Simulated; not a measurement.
**AlGaN2: random displacements**

These are results of DFT r2SCAN, scalar-relativistic, plane waves, PAW, not measurements. The runs took a 500 eV cutoff, a Γ-centred 12×12×6 mesh and Gaussian smearing (0.05 eV). No spin polarisation. Energies are free energies at this smearing, counted from the undisturbed cell; pressure is positive in compression.

The starting cell (as given, not relaxed at this level, and it needn't be the usual structure):

```
CELL_PARAMETERS angstrom
3.14528 0.00000 0.00000
-1.57264 2.72389 0.00000
0.00000 0.00000 5.09689
ATOMIC_POSITIONS crystal
Al 0.00000 0.00000 0.99926
Ga 0.66667 0.33333 0.49717
N 0.66667 0.33333 0.11180
N 0.00000 0.00000 0.62816
```

The atoms are displaced (Å, in the unstrained cell):

```
atom ux uy uz
 Al1  -0.087   0.157  -0.034
 Ga2   0.173  -0.132   0.078
  N3   0.001   0.092   0.087
  N4  -0.087  -0.117  -0.131
```

Strain (Voigt, engineering shear): (0.0056, -0.0259, 0.0014, 0.0182, -0.1044, -0.0714).

Q: What are the energy change, the stress and the forces?

A: ΔE = 385.6 meV/atom; stress (xx, yy, zz, yz, xz, xy; compression positive) (16.17, 18.07, -0.44, -8.18, 18.38, -7.22) GPa; gap on the mesh 2.61 eV.
```tsv
atom	Fx (eV/Å)	Fy	Fz
Al1	0.60	-1.20	1.23
Ga2	-6.11	3.18	-2.95
N3	0.05	0.21	-2.05
N4	5.46	-2.18	3.77
```

Cost: 1 run of about 1.2 core-minutes, on Intel Xeon Platinum 8259CL (Skylake/Cascade Lake) (shared hosts).